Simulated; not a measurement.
BaBiO2Cl (I4mm) from a database of computed structures, relaxed with r2SCAN+rVV10, was run under altered settings. All numbers are computed, without spin polarisation but where a row says otherwise.

```
Ba Bi Cl O
1.0
    -2.00415    2.00415    6.56672
     2.00415   -2.00415    6.56672
     2.00415    2.00415   -6.56672
Ba Bi Cl O
1 1 1 2
Direct
  0.86467 0.86467 0.00000
  0.16687 0.16687 0.00000
  0.48879 0.48879 0.00000
  0.73983 0.23983 0.50000
  0.23983 0.73983 0.50000
```

The base run's other keys:
```yaml
kpoints:
  mp_grid: { grid: [4, 4, 4] }
hamiltonian:
  xc: hse06
scf:
  occupations: { method: fixed }
  n_extra_bands: 5
```

It takes 16 iterations with 2057 plane waves at 420 eV and 13 k points, and leaves a mean stress of +0.50 GPa. The gap over this mesh is 3.027 eV. It ran on 4 threads of Arm Neoverse N1, with other jobs on the host.

Outcomes, with energy and stress as changes against the base:
```csv
setting,outcome,ΔF (meV/atom),Δ mean stress (GPa),gap on the mesh (eV),iterations,wall time
"PBE hybrid, exx coeff 0.2, omega 0.5 1/Å",converged,–,+1.0,2.418,15,58 s
scf.exx.max_outer_iter: 1,refused,–,–,–,–,2.2 s
basis.xc_grid: 3,converged,0.0,0.0,3.027,16,60 s
```
A dash marks a value that wasn't obtained or can't be compared. Stress is positive in compression. The base took 59 s.

- PBE hybrid, exx coeff 0.2, omega 0.5 1/Å. That is 20 % exact exchange, screened with ω = 0.5 1/Å, against HSE06's 25 % screened at 0.208 1/Å. The mean stress moves by +1.0 GPa and the gap on the mesh by -0.609 eV (to 2.418). Totals of different functionals aren't comparable.
- scf.exx.max_outer_iter: 1. It is rejected at once. Error: invalid value for `scf.exx.max_outer_iter`: an exchange loop that starts behind the semilocal warm-up accepts no state before cycle 2, and this deck runs one: type 2 or more, or drop the key

Within 1 meV an atom, 0.1 GPa and 0.005 eV of the base stay: basis.xc_grid: 3.

Spin-orbit coupling is left out; in compounds of Pb, Bi, Tl or Hg it can lower a gap by up to about 1 eV, split its edges or invert the bands.

The program warns that its thresholds are loose for a hybrid's stress.
